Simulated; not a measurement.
NaYbSe2 under changes of volume

One of the cells (24.671 Å³/atom); the others are scaled copies at fixed shape and fractional positions:

```
Yb Se Na
1.0
     2.02840    1.17110    6.92400
    -2.02840    1.17110    6.92400
     0.00000   -2.34219    6.92400
Yb Se Na
1 2 1
Direct
  0.50000 0.50000 0.50000
  0.75762 0.75762 0.75762
  0.24238 0.24238 0.24238
  0.00000 0.00000 0.00000
```

| Item | Value |
| --- | --- |
| Program | unnamed code |
| Functional | PBE |
| Potentials or basis | built-in PAW |
| Cutoff | 420 eV (not typed: the program's choice for these potentials) |
| k mesh | 8 × 8 × 8 |
| Occupations | fermi-dirac, width 0.05 eV |
| Spin | collinear spin, ferromagnetic start |
| Starting moments | [1.0, 0.0, 0.0, 0.0] μB |

| volume (Å³/atom) | energy over the lowest point (meV/atom) | pressure (GPa) | largest force (eV/Å) |
| --- | --- | --- | --- |
| 23.191 | ? | ? | ? |
| 23.685 | 27.21 | 4.5 | 0.450 |
| 24.178 | 15.39 | 3.3 | 0.345 |
| 24.671 | 7.14 | 2.2 | 0.247 |
| 25.165 | 2.11 | 1.2 | 0.156 |
| 25.658 | 0.00 | 0.3 | 0.072 |
| 26.152 | 0.52 | -0.5 | 0.006 |

Task: What does the run at 23.191 Å³/atom give?

Result: Energy over the lowest point 42.99 meV/atom; pressure 5.9 GPa; largest force 0.564 eV/Å.

Worked out: A Birch-Murnaghan fit of order 3 (a polynomial in V^(-2/3)) to the other rows has its minimum at 25.80 Å³/atom with B0 = V·E''(V) = 43 GPa and B' = 4.3 at fixed shape and positions, which overstates the stiffness. It gives 43.03 meV/atom at 23.191 Å³/atom, against the run's 42.99, and -dE/dV = 5.8 GPa, against 5.9.

Energies are extrapolated to zero smearing.

Caveats: without U or exact exchange the f levels are misplaced, which can close gaps and shift moments and volumes.

Cost: 7 timed runs behind this (PBE single point; inputs of 4 atoms) took 40 to 71 s of wall time each (median 53 s), on one thread of Intel Xeon at 2.3 GHz. Launch command: `dft run input.yaml --threads 1 --pin off --max-ram 3584MiB --backend cpu --events-out ev --progress --plain --runs-dir out`. The hosts were shared, so the times are rough. The program was a development build.
